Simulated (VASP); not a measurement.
# ZnCu2 (P-3m1) in VASP: further runs

Runs on ZnCu2. Level: PBEsol. Tasks: single point.

All numbers are computed with VASP 6.6.1; they aren't measurements. Logs are shortened: lines on timing, memory, paths and dates and some standing lists are left out, and cuts for length are marked.

## 1. Starting point

Symmetry: P-3m1, No. 164, trigonal system. Conventional cell: a = 2.584 Å, b = 2.584 Å, c = 6.293 Å, α = 90.00°, β = 90.00°, γ = 120.00°. Around Zn (site symmetry -3m) lie 6 Zn at 2.58 Å and 6 Cu at 2.60 Å. Cu (site symmetry 3m) has 9 Cu at 2.53 to 2.58 Å and 3 Zn at 2.60 Å as nearest neighbours.

The cell comes from a database or a generator and needn't be the stable form of this composition.

## 2. Single point, PBEsol

The input, INCAR:

```
SYSTEM = ZnCu2
PREC = Accurate
ENCUT = 520
EDIFF = 1E-6
ISMEAR = 0
SIGMA = 0.1
LREAL = .False.
LASPH = .True.
NELM = 80
ALGO = Fast
ISIF = 2
LWAVE = .False.
LCHARG = .False.
GGA = PS
NBANDS = 24
```

The input, KPOINTS:

```
Automatic mesh
0
Gamma
  18 18 8
  0 0 0
```

The input, POSCAR:

```
ZnCu2
1.0
    2.5838256049      0.0000000000      0.0000000000
   -1.2919128025      2.2376586128      0.0000000000
    0.0000000000      0.0000000000      6.2933738000
Zn Cu
1 2
Direct
    0.0000000000      0.0000000000      0.0000000000
    0.3333333300      0.6666666700      0.6621414900
    0.6666666700      0.3333333300      0.3378585100
```

Potentials or basis: VASP PAW PBE potentials, release 64 (Zn, Cu).

Launch:

```sh
> cat potpaw_PBE.64/Zn/POTCAR potpaw_PBE.64/Cu/POTCAR > POTCAR
> mpirun -np 1 vasp_std > vasp.out
```

OUTCAR:

```text
SYSTEM = ZnCu2
   PREC = Accurate
   ENCUT = 520
   EDIFF = 1E-6
   ISMEAR = 0
   LREAL = .False.
   LASPH = .True.
   NELM = 80
   ISIF = 2
   GGA = PS

 ion  position               nearest neighbor table
   1  0.000  0.000  0.000-   2 2.60   3 2.60   3 2.60   2 2.60   3 2.60   2 2.60
   2  0.333  0.667  0.662-   3 2.53   3 2.53   3 2.53   1 2.60   1 2.60   1 2.60
   3  0.667  0.333  0.338-   2 2.53   2 2.53   2 2.53   1 2.60   1 2.60   1 2.60

  LATTYP: Found a hexagonal cell.
 ALAT       =     2.5838256049
 C/A-ratio  =     2.4356805614

  Lattice vectors:

 A1 = (   2.5838256049,   0.0000000000,   0.0000000000)
 A2 = (  -1.2919128025,   2.2376586128,   0.0000000000)
 A3 = (   0.0000000000,   0.0000000000,   6.2933738000)

Analysis of symmetry for initial positions (statically):
=====================================================================
 Subroutine PRICEL returns:
 Original cell was already a primitive cell.

 Routine SETGRP: Setting up the symmetry group for a
 hexagonal supercell.

 Subroutine GETGRP returns: Found 12 space group operations
 (whereof 12 operations were pure point group operations)
 out of a pool of 24 trial point group operations.

The static configuration has the point symmetry D_3d.

Analysis of symmetry for dynamics (positions and initial velocities):
=====================================================================
 Subroutine PRICEL returns:
 Original cell was already a primitive cell.

 Routine SETGRP: Setting up the symmetry group for a
 hexagonal supercell.

 Subroutine GETGRP returns: Found 12 space group operations
 (whereof 12 operations were pure point group operations)
 out of a pool of 24 trial point group operations.

The dynamic configuration has the point symmetry D_3d.

 Subroutine INISYM returns: Found 12 space group operations
 (whereof 12 operations are pure point group operations),
 and found     1 'primitive' translations

----------------------------------------------------------------------------------------

                                     Primitive cell

  volume of cell :      36.3865

  direct lattice vectors                    reciprocal lattice vectors
     2.583825605  0.000000000  0.000000000     0.387023024  0.223447847  0.000000000
    -1.291912802  2.237658613  0.000000000     0.000000000  0.446895695  0.000000000
     0.000000000  0.000000000  6.293373800     0.000000000  0.000000000  0.158897283

  length of vectors
     2.583825605  2.583825605  6.293373800     0.446895695  0.446895695  0.158897283

  position of ions in fractional coordinates (direct lattice)
     0.000000000  0.000000000  0.000000000
     0.333333330  0.666666670  0.662141490
     0.666666670  0.333333330  0.337858510

  ion indices of the primitive-cell ions
   primitive index   ion index
                 1           1
                 2           2
                 3           3

----------------------------------------------------------------------------------------

 KPOINTS: Automatic mesh

Automatic generation of k-mesh.
 Grid dimensions read from file:
 generate k-points for:   18   18    8

 Generating k-lattice:

  Cartesian coordinates                     Fractional coordinates (reciprocal lattice)
     0.021501279  0.012413769  0.000000000     0.055555556  0.000000000  0.000000000
     0.000000000  0.024827539  0.000000000     0.000000000  0.055555556  0.000000000
     0.000000000  0.000000000  0.019862160     0.000000000  0.000000000  0.125000000

  Length of vectors
     0.024827539  0.024827539  0.019862160

  Shift w.r.t. Gamma in fractional coordinates (k-lattice)
     0.000000000  0.000000000  0.000000000

 Subroutine IBZKPT returns following result:
 ===========================================

 Found    266 irreducible k-points:

 Following reciprocal coordinates:
            Coordinates               Weight
  0.000000  0.000000  0.000000      1.000000
  0.055556  0.000000  0.000000      6.000000
  0.111111  0.000000  0.000000      6.000000
  0.166667 -0.000000  0.000000      6.000000
  0.222222 -0.000000  0.000000      6.000000
  0.277778  0.000000  0.000000      6.000000
[... 16 lines left out ...]
  0.333333  0.111111  0.000000     12.000000
  0.388889  0.111111  0.000000     12.000000
 [... further k-points ...]
   k-points           NKPTS =    266   k-points in BZ     NKDIM =    266   number of bands    NBANDS=     24
   number of dos      NEDOS =    301   number of ions     NIONS =      3
   total plane-waves  NPLWV =  19200
   dimension x,y,z NGX =    20 NGY =   20 NGZ =   48
   dimension x,y,z NGXF=    40 NGYF=   40 NGZF=   96
   ions per type =               1   2
   NGX,Y,Z   is equivalent  to a cutoff of  12.87, 12.87, 12.68 a.u.
   NGXF,Y,Z  is equivalent  to a cutoff of  25.74, 25.74, 25.36 a.u.
 SYSTEM =  ZnCu2
   PREC   = accura    normal or accurate (medium, high low for compatibility)
   ISTART =      0    job   : 0-new  1-cont  2-samecut
   ICHARG =      2    charge: 1-file 2-atom 10-const
   ISPIN  =      1    spin polarized calculation?
   LNONCOLLINEAR =      F non collinear calculations
   LSORBIT =      F    spin-orbit coupling
   LASPH  =      T    aspherical Exc in radial PAW
   ENCUT  =  520.0 eV  38.22 Ry    6.18 a.u.   4.80  4.80 11.70*2*pi/ulx,y,z
   NELM   =     80;   NELMIN=  2; NELMDL= -5     # of ELM steps
   EDIFF  = 0.1E-05   stopping-criterion for ELM
   LREAL  =      F    real-space projection
   EDIFFG = 0.1E-04   stopping-criterion for IOM
   NSW    =      0    number of steps for IOM
   IBRION =     -1    ionic relax: 0-MD 1-quasi-New 2-CG
   NFREE  =      0    steps in history (QN), initial steepest desc. (CG)
   ISIF   =      2    stress and relaxation
   ISYM   =      2    0-nonsym 1-usesym 2-fastsym
   POTIM  = 0.5000    time-step for ionic-motion
   TEBEG  =    0.0;   TEEND  =   0.0 temperature during run
   PSTRESS=    0.0 pullay stress
   NELECT =      34.0000    total number of electrons
   NUPDOWN=      -1.0000    fix difference up-down
   EMIN   =  10.00;   EMAX   =-10.00  energy-range for DOS
   EFERMI =   0.00;   METHOD = LEGACY
   ISMEAR =     0;   SIGMA  =   0.10  broadening in eV -4-tet -1-fermi 0-gaus
   EFERMI_NEDOS =   21; number of points for ismear=-14 and -15
   IALGO  =     68    algorithm
   IMIX   =      4    mixing-type and parameters
     AMIX     =   0.40;   BMIX     =  1.00
     AMIX_MAG =   1.60;   BMIX_MAG =  1.00
  volume/ion in A,a.u.               =      12.13        81.85
  Fermi-wavevector in a.u.,A,eV,Ry     =   1.600495  3.024497 34.852464  2.561584
  Thomas-Fermi vector in A             =   2.697622
   LORBIT       =      0    0 simple, 1 ext, 2 COOP (PROOUT), +10 PAW based schemes
   GGA     = PS    functional components
   LHFCALC =     F    Hartree Fock is set to
   AEXX    =    0.0000 exact exchange contribution
   IVDW    =     0    specifies the selected vdW correction
   LEPSILON=     F    determine dielectric tensor
   LRPA    =     F    only Hartree local field effects (RPA)
 non-spin polarized calculation
 RMM-DIIS sequential band-by-band and
 Gauss-broadening in eV      SIGMA  =   0.10
  energy-cutoff  :      520.00
  volume of cell :       36.39
 maximum number of plane-waves:       995
   NGX =  9   NGY =  9   NGZ = 23

 number of electron      34.0000010 magnetization

 Free energy of the ion-electron system (eV)
  ---------------------------------------------------
  ext. energy  EPLUGINS =         0.00000000
  ---------------------------------------------------
  free energy    TOTEN  =       -10.31364806 eV

  energy without entropy =      -10.30938569  energy(sigma->0) =      -10.31151688

 E-fermi :   6.3168     XC(G=0): -12.8234

 val. band max:        6.3160201857   @ k =  -0.1111   0.5000   0.1250
 cond. band min:       6.3248067691   @ k =   0.4444   0.1111   0.5000
 fundamental gap:      0.0087865834
 Fermi energy:         6.3167540994

 k-point     1 :       0.0000    0.0000    0.0000
  band No.  band energies     occupation
      1      -4.2488      2.00000
      2      -2.1993      2.00000
      3      -1.4930      2.00000
      4      -1.4930      2.00000
      5      -0.9125      2.00000
      6      -0.9125      2.00000
[... 16 lines left out ...]
     23      26.8530      0.00000
     24      27.2693      0.00000

 k-point     2 :       0.0556    0.0000    0.0000
  band No.  band energies     occupation
      1      -4.1511      2.00000
      2      -2.1585      2.00000
      3      -1.5081      2.00000
      4      -1.4680      2.00000
      5      -0.9911      2.00000
      6      -0.9175      2.00000
[... 16 lines left out ...]
     23      26.0206      0.00000
     24      27.3197      0.00000

 k-point     3 :       0.1111    0.0000    0.0000
  band No.  band energies     occupation
      1      -3.8616      2.00000
      2      -2.0484      2.00000
      3      -1.5464      2.00000
      4      -1.3953      2.00000
      5      -1.1524      2.00000
      6      -0.9320      2.00000
[... 16 lines left out ...]
     23      24.8671      0.00000
     24      25.1811      0.00000

 k-point     4 :       0.1667   -0.0000    0.0000
  band No.  band energies     occupation
      1      -3.3958      2.00000
      2      -1.9092      2.00000
      3      -1.5773      2.00000
      4      -1.3273      2.00000
      5      -1.2822      2.00000
      6      -0.9540      2.00000
[... 16 lines left out ...]
     23      22.4908      0.00000
     24      22.7950      0.00000

 k-point     5 :       0.2222   -0.0000    0.0000
  band No.  band energies     occupation
      1      -2.8089      2.00000
      2      -1.8008      2.00000
      3      -1.5247      2.00000
      4      -1.4873      2.00000
      5      -1.1408      2.00000
      6      -0.9804      2.00000
[... 16 lines left out ...]
     23      20.3529      0.00000
     24      20.7989      0.00000

 k-point     6 :       0.2778    0.0000    0.0000
  band No.  band energies     occupation
      1      -2.3477      2.00000
      2      -1.6419      2.00000
      3      -1.6150      2.00000
      4      -1.2643      2.00000
      5      -1.0194      2.00000
      6      -0.9750      2.00000
[... 16 lines left out ...]
     23      18.0411      0.00000
     24      19.7394      0.00000
[... 379 lines left out ...]
 k-point    21 :       0.2222    0.1111    0.0000
  band No.  band energies     occupation
      1      -2.1195      2.00000
      2      -1.6519      2.00000
      3      -1.5785      2.00000
      4      -1.5036      2.00000
      5      -1.0594      2.00000
      6      -0.6762      2.00000
[... 16 lines left out ...]
     23      17.9561      0.00000
     24      18.2660      0.00000

 k-point    22 :       0.2778    0.1111    0.0000
  band No.  band energies     occupation
      1      -2.0997      2.00000
      2      -1.7458      2.00000
      3      -1.3882      2.00000
      4      -1.1908      2.00000
      5      -1.0949      2.00000
      6      -0.0803      2.00000
[... 16 lines left out ...]
     23      16.7519      0.00000
     24      17.0784      0.00000

 k-point    23 :       0.3333    0.1111    0.0000
  band No.  band energies     occupation
      1      -2.1581      2.00000
      2      -1.8172      2.00000
      3      -1.2983      2.00000
      4      -1.1356      2.00000
      5      -0.9490      2.00000
      6       0.7666      2.00000
[... 16 lines left out ...]
     23      17.4825      0.00000
     24      18.1158      0.00000

 k-point    24 :       0.3889    0.1111    0.0000
  band No.  band energies     occupation
      1      -2.2043      2.00000
      2      -1.8610      2.00000
      3      -1.2447      2.00000
      4      -1.1561      2.00000
      5      -0.8311      2.00000
      6       1.4139      2.00000
[... 16 lines left out ...]
     23      18.2417      0.00000
     24      19.3169      0.00000

 [... further k-points ...]

------------------------ aborting loop because EDIFF is reached ----------------------------------------

  FORCE on cell =-STRESS in cart. coord.  units (eV):
  Direction    XX          YY          ZZ          XY          YZ          ZX
  --------------------------------------------------------------------------------------
  -------------------------------------------------------------------------------------
  Total        0.0266916      0.0266916     -0.2810862     -0.0000000      0.0000000     -0.0000000
  in kB        1.1752906      1.1752906    -12.3768334     -0.0000000      0.0000000     -0.0000000
  external PRESSURE =      -3.3420841 kB  Pullay stress =       0.0000000 kB

 VOLUME and BASIS-vectors are now :
 -----------------------------------------------------------------------------
  energy-cutoff  :      520.00
  volume of cell :       36.39
      direct lattice vectors                 reciprocal lattice vectors
     2.583825605  0.000000000  0.000000000     0.387023024  0.223447847  0.000000000
    -1.291912802  2.237658613  0.000000000     0.000000000  0.446895695  0.000000000
     0.000000000  0.000000000  6.293373800     0.000000000  0.000000000  0.158897283

 POSITION                                       TOTAL-FORCE (eV/Angst)
 -----------------------------------------------------------------------------------
      0.00000      0.00000      0.00000        -0.000000      0.000000     -0.000000
     -0.00000      1.49177      4.16710        -0.000000      0.000000     -0.004608
      1.29191      0.74589      2.12627         0.000000     -0.000000      0.004608
 -----------------------------------------------------------------------------------
    total drift:                               -0.000000     -0.000000      0.000000

  FREE ENERGIE OF THE ION-ELECTRON SYSTEM (eV)
  ---------------------------------------------------
  free  energy   TOTEN  =       -10.3136480628 eV

  energy  without entropy=      -10.3093856930  energy(sigma->0) =      -10.31151688
```

Run time: 99 s. Hardware: 1 thread of Intel Xeon 6975P-C (Granite Rapids), shared host; peak memory 0.32 GiB.

What came out:

```
Free energy            : -10.3136 eV
Pressure               : -0.3 GPa
Largest force          : 0.005 eV/Å
Band gap on the k mesh : none (metal or under the smearing width)
```

Forces on the atoms (eV/Å):
```
Zn   0.000  0.000  0.000
Cu   0.000  0.000 -0.005
Cu   0.000  0.000  0.005
```

Levels at points of the mesh, in eV from the Fermi level:
```tsv
k point	band 14	band 15	band 16	band 17	band 18	band 19	band 20	band 21
(0.00, 0.00, 0.00)	-3.05	-2.44	-2.44	-2.11	-2.11	6.73	7.74	19.71
(0.50, 0.00, 0.00)	-1.83	-1.77	-0.88	-0.75	0.67	2.76	4.24	5.54
(0.00, 0.00, 0.50)	-2.45	-2.45	-2.08	-2.08	-1.92	2.22	15.15	15.59
(0.50, 0.00, 0.50)	-2.09	-1.83	-1.78	-0.46	0.21	2.28	7.40	7.78
```

Caveat: the PAW data sets were made with another functional, which shifts forces and pressure a little.

## 3. Single point, PBEsol (all atoms moved at random (sigma 0.04 Å), cell strained at random (1 %))

The input, INCAR:

```
SYSTEM = ZnCu2
PREC = Accurate ; ENCUT = 520
EDIFF = 1E-6 ; ISMEAR = 0
SIGMA = 0.1 ; LREAL = .FALSE.
LASPH = .TRUE. ; NELM = 100
ALGO = Fast ; ISIF = 2
LWAVE = .FALSE. ; LCHARG = .FALSE.
GGA = PS ; NBANDS = 24
```

The input, KPOINTS:

```
Automatic mesh
0
G
  12 12 6
  0 0 0
```

The input, POSCAR:

```
ZnCu2
1.0
    2.5375797794     -0.0115981594     -0.0350591418
   -1.2788341904      2.2156407759      0.0115947868
   -0.0853928702     -0.0166914713      6.3101088236
Zn Cu
1 2
Direct
   -0.0010596068      0.0026753492      0.0094304986
    0.3154329817      0.6279793371      0.6692065146
    0.6658850160      0.3488944076      0.3426438155
```

Potentials or basis: VASP PAW PBE potentials, release 64 (Zn, Cu).

Launch:

```sh
> cat potpaw_PBE.64/Zn/POTCAR potpaw_PBE.64/Cu/POTCAR > POTCAR
> mpirun -np 1 vasp_std > vasp.out
```

Run time: 2.6 min. Hardware: 1 thread of Intel Xeon 6975P-C (Granite Rapids), shared host; peak memory 0.42 GiB.

The run converged. Its results:

| Item | Value |
| --- | --- |
| Free energy | -10.2611 eV |
| Pressure | 4.0 GPa |
| Largest force | 0.162 eV/Å |
| Band gap on the k mesh | none (metal or under the smearing width) |

Forces on the atoms (eV/Å):
```
Zn  -0.022 -0.045 -0.152
Cu   0.004  0.129  0.015
Cu   0.018 -0.084  0.137
```

Stress tensor (GPa, compression positive):
```
 6.85  1.23  1.25
 1.23  5.48  0.42
 1.25  0.42 -0.27
```

Levels at points of the mesh, in eV from the Fermi level:
```
           k point  band 14  band 15  band 16  band 17  band 18  band 19  band 20  band 21
(0.00, 0.00, 0.00)    -2.95    -2.43    -2.29    -2.10    -1.98     6.67     7.66    20.39
(0.50, 0.00, 0.00)    -1.72    -1.64    -0.62    -0.59     0.59     3.31     4.93     5.67
(0.00, 0.50, 0.00)    -1.71    -1.67    -0.96    -0.72     0.98     3.13     4.26     5.75
(0.50, 0.50, 0.00)    -1.72    -1.65    -0.60    -0.59     0.81     2.58     4.34     6.11
(0.00, 0.00, 0.50)    -2.44    -2.31    -2.08    -2.04    -1.96     2.24    15.06    15.42
(0.50, 0.00, 0.50)    -1.88    -1.72    -1.64    -0.33     0.42     2.78     7.74     8.00
(0.00, 0.50, 0.50)    -1.93    -1.71    -1.67    -0.10     0.16     2.65     7.54     7.74
(0.50, 0.50, 0.50)    -2.15    -1.72    -1.66    -0.38     0.56     2.33     7.01     7.91
```

Caveat: the PAW data sets were made with another functional, which shifts forces and pressure a little.
